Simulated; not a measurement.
**RbTeAu: all-electron results**

```yaml
crystal:
  lattice:
    - [5.93600, 0.00000, 0.00000]
    - [0.00000, 5.07800, 0.00000]
    - [0.00000, 0.00000, 7.20500]
  atoms:
    - { symbol: Rb, position: [0.25000, 0.50000, 0.70730] }
    - { symbol: Rb, position: [0.75000, 0.50000, 0.29270] }
    - { symbol: Te, position: [0.25000, 0.00000, 0.29650] }
    - { symbol: Te, position: [0.75000, 0.00000, 0.70350] }
    - { symbol: Au, position: [0.00000, 0.00000, 0.00000] }
    - { symbol: Au, position: [0.50000, 0.00000, 0.00000] }
```

Atom numbers follow the list: Rb1, Rb2, Te3, Te4, Au5, Au6.

The cell is COD entry 1510283, as deposited and not checked against the literature; nothing was relaxed.

No spin–orbit coupling, which matters for the heavy atoms here.

Levels of theory: DFT, PBE, all-electron LAPW, scalar-relativistic; DFT, PBE, PAW with the program's default frozen-core files, scalar-relativistic.

For LAPW: a Γ-centred 5×6×4 k mesh, Fermi–Dirac smearing of 0.08 eV, basis error target 1 meV/atom, no spin polarisation. PAW takes a cutoff of 420 eV at this cell. The runs share mesh, smearing and spin set-up. Values come from LAPW unless marked.

```json
{"Largest force": "0.558 eV/Å on Te3", "Pressure at this cell": "1.86 GPa", "Löwdin charges (with 0.34 e of the cell spilling out of the atomic basis, so their sizes and signs hang on that basis)": "Rb1 0.67, Te3 -0.65, Au5 0.16 e", "Band gap": "0.90 eV, direct at Γ", "Volume per atom": "36.20 Å³"}
```

(1) Give the computed value. Bader charges (from the PAW run).

(2) Predict this quantity. Stress xx, yy, zz (compression positive).

Answers

(1) Rb1 +0.79, Te3 -0.42, Au5 -0.37 e.

(2) 1.91, 1.06, 2.61 GPa.

Time and hardware: of two timed runs behind this (inputs of 6 atoms), the shorter took 57 s of wall time and the longer 6.6 min, on 2 threads of Arm Neoverse V1. Launch command: `dft run input.yaml --threads 2 --pin off --max-ram 6144MiB --backend cpu --events-out ev --progress --plain --runs-dir out`. The hosts were shared, and the program was a development build.
